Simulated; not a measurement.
An 8-atom cell of GaN (P1) from a materials database: a relaxation of cell and atoms (PBEsol). It starts from a supercell of the PBEsol minimum, slightly strained and with each coordinate displaced at random by about 0.1 Å.

```yaml
crystal:
  lattice:
    - [0.0195207177, 2.263610317, 2.2784451015]
    - [4.4253166109, 0.0396421667, 4.5562894715]
    - [4.3850700821, 4.4863733738, 0.0798886955]
  atoms:
    - { symbol: Ga, position: [0.0218407292, -0.0203627931, 0.0071454646] }
    - { symbol: "N", position: [0.691257606, 0.3900971148, 0.3874331098] }
    - { symbol: Ga, position: [-0.0435141161, 0.0151720139, 0.4912851855] }
    - { symbol: "N", position: [0.6998888235, 0.3810619747, 0.8832072025] }
    - { symbol: Ga, position: [-0.0011401538, 0.5069745884, -0.0055755102] }
    - { symbol: "N", position: [0.6779331104, 0.8994510426, 0.3505125129] }
    - { symbol: Ga, position: [-0.033267494, 0.5307781387, 0.4695019623] }
    - { symbol: "N", position: [0.7438787287, 0.8843300368, 0.8667684896] }
kpoints:
  mp_grid: { grid: [6, 6, 6] }
hamiltonian:
  xc: pbesol
scf:
  occupations: { method: fermi_dirac, width: 0.05 }
relax:
  f_tol: 0.01
  cell: {}
  max_steps: 120
```

The trajectory has 7 recorded frames, each with fractional positions and then forces in eV/Å along x, y and z. The last, and any step after a large change of cell, is solved on a basis re-selected at its cell; pressure is positive in compression.

Step 1: energy 0.0 meV/atom from step 1, largest force component 3.414 eV/Å, pressure +7.78 GPa; a = 3.212 Å, b = 6.352 Å, c = 6.274 Å, α = 59.96°, β = 58.85°, γ = 58.83°
```
Ga 0.0218 0.9796 0.0071    -0.186  -3.414   2.306
N  0.6913 0.3901 0.3874    -1.048  -0.603   0.505
Ga 0.9565 0.0152 0.4913     0.632  -0.870  -0.588
N  0.6999 0.3811 0.8832    -1.469   1.232   1.936
Ga 0.9989 0.5070 0.9944    -0.194  -1.164  -1.711
N  0.6779 0.8995 0.3505     1.613   2.662  -0.479
Ga 0.9667 0.5308 0.4695     1.154   1.788  -1.948
N  0.7439 0.8843 0.8668    -0.502   0.368  -0.023
```

Step 2: energy -99.9 meV/atom from step 1, largest force component 1.665 eV/Å, pressure +2.45 GPa; a = 3.175 Å, b = 6.359 Å, c = 6.347 Å, α = 60.10°, β = 59.98°, γ = 59.56°
```
Ga 0.9902 0.9977 0.0039    -0.150  -1.665   0.742
N  0.7059 0.3895 0.3737    -0.630  -0.175   0.286
Ga 0.9651 0.0146 0.4966    -0.027  -0.663  -0.480
N  0.7085 0.3861 0.8743    -1.179   0.809   1.023
Ga 0.9964 0.5066 0.9884     0.773  -0.753  -1.084
N  0.6991 0.8906 0.3597     0.873   1.461   0.024
Ga 0.9670 0.5171 0.4854     0.566   0.565  -0.680
N  0.7247 0.8854 0.8683    -0.226   0.421   0.169
```

Step 3: energy -134.3 meV/atom from step 1, largest force component 0.025 eV/Å, pressure +0.05 GPa; a = 3.182 Å, b = 6.360 Å, c = 6.356 Å, α = 60.03°, β = 59.96°, γ = 59.95°
```
Ga 0.9695 0.0108 0.9938     0.000  -0.004   0.017
N  0.7195 0.3860 0.3688    -0.005   0.006  -0.004
Ga 0.9692 0.0110 0.4937     0.003   0.009   0.013
N  0.7194 0.3859 0.8689    -0.003   0.021   0.021
Ga 0.9702 0.5109 0.9938    -0.003  -0.025  -0.022
N  0.7197 0.8860 0.3687     0.007   0.002  -0.020
Ga 0.9696 0.5110 0.4937     0.006  -0.001   0.000
N  0.7198 0.8859 0.8688    -0.003  -0.009  -0.005
```

Step 4: energy -134.3 meV/atom from step 1, largest force component 0.001 eV/Å, pressure 0.00 GPa; a = 3.182 Å, b = 6.360 Å, c = 6.357 Å, α = 60.03°, β = 59.96°, γ = 59.95°
```
Ga 0.9696 0.0109 0.9938     0.000   0.000   0.000
N  0.7196 0.3859 0.3688     0.000   0.000   0.000
Ga 0.9696 0.0109 0.4938     0.000   0.000   0.000
N  0.7196 0.3859 0.8688     0.000  -0.001   0.000
Ga 0.9696 0.5109 0.9938     0.000   0.000   0.000
N  0.7196 0.8859 0.3688     0.000   0.000   0.000
Ga 0.9696 0.5109 0.4938     0.000   0.000   0.000
N  0.7196 0.8859 0.8688     0.000   0.000   0.000
```

Step 5: energy -135.5 meV/atom from step 1, largest force component 0.001 eV/Å, pressure +0.15 GPa; a = 3.182 Å, b = 6.360 Å, c = 6.357 Å, α = 60.03°, β = 59.96°, γ = 59.95°
```
Ga 0.9696 0.0109 0.9938    -0.001  -0.001   0.000
N  0.7196 0.3859 0.3688     0.001   0.001   0.000
Ga 0.9696 0.0109 0.4938    -0.001  -0.001   0.000
N  0.7196 0.3859 0.8688     0.001   0.000   0.000
Ga 0.9696 0.5109 0.9938    -0.001  -0.001   0.000
N  0.7196 0.8859 0.3688     0.001   0.001   0.000
Ga 0.9696 0.5109 0.4938    -0.001  -0.001   0.000
N  0.7196 0.8859 0.8688     0.001   0.001   0.000
```

Step 6: energy -135.5 meV/atom from step 1, largest force component 0.001 eV/Å, pressure +0.01 GPa; a = 3.181 Å, b = 6.361 Å, c = 6.361 Å, α = 60.01°, β = 59.99°, γ = 59.99°
```
Ga 0.9696 0.0109 0.9938     0.000   0.000   0.000
N  0.7196 0.3859 0.3688     0.000   0.000   0.000
Ga 0.9696 0.0109 0.4938    -0.001   0.000   0.000
N  0.7196 0.3859 0.8688     0.000   0.000   0.000
Ga 0.9696 0.5109 0.9938    -0.001   0.000   0.000
N  0.7196 0.8859 0.3688     0.000   0.000   0.000
Ga 0.9696 0.5109 0.4938     0.000   0.000   0.000
N  0.7196 0.8859 0.8688     0.001   0.000   0.000
```

Step 7: energy -135.5 meV/atom from step 1, largest force component 0.001 eV/Å, pressure +0.01 GPa; a = 3.181 Å, b = 6.361 Å, c = 6.361 Å, α = 60.01°, β = 59.99°, γ = 59.99°
```
Ga 0.9696 0.0109 0.9938     0.000   0.000   0.000
N  0.7196 0.3859 0.3688     0.000   0.000   0.000
Ga 0.9696 0.0109 0.4938    -0.001   0.000   0.000
N  0.7196 0.3859 0.8688     0.000   0.000   0.000
Ga 0.9696 0.5109 0.9938    -0.001   0.000   0.000
N  0.7196 0.8859 0.3688     0.000   0.000   0.000
Ga 0.9696 0.5109 0.4938     0.000   0.000   0.000
N  0.7196 0.8859 0.8688     0.001   0.000   0.000
```

In 5 steps the volume changed by +2.4 %; between the first SCF and the last, each on a basis chosen for its cell, the energy fell by 135 meV an atom. Final cell: the symmetry is F-43m (No. 216, cubic); conventional cell a = 4.498 Å, 11.38 Å³ an atom. Ga has 4 N at 1.95 Å; N has 4 Ga at 1.95 Å.

Run as `dft run input.yaml --threads 2 --pin off --max-ram 2211MiB --backend cpu --events-out ev --progress --plain --runs-dir out`. It took 39 s on 2 threads of AMD EPYC 9R45 96-Core Processor (Zen 5) (shared host), load about 0.3 per core; peak host memory 0.63 GiB.

No spin polarisation and no zero-point or thermal motion.
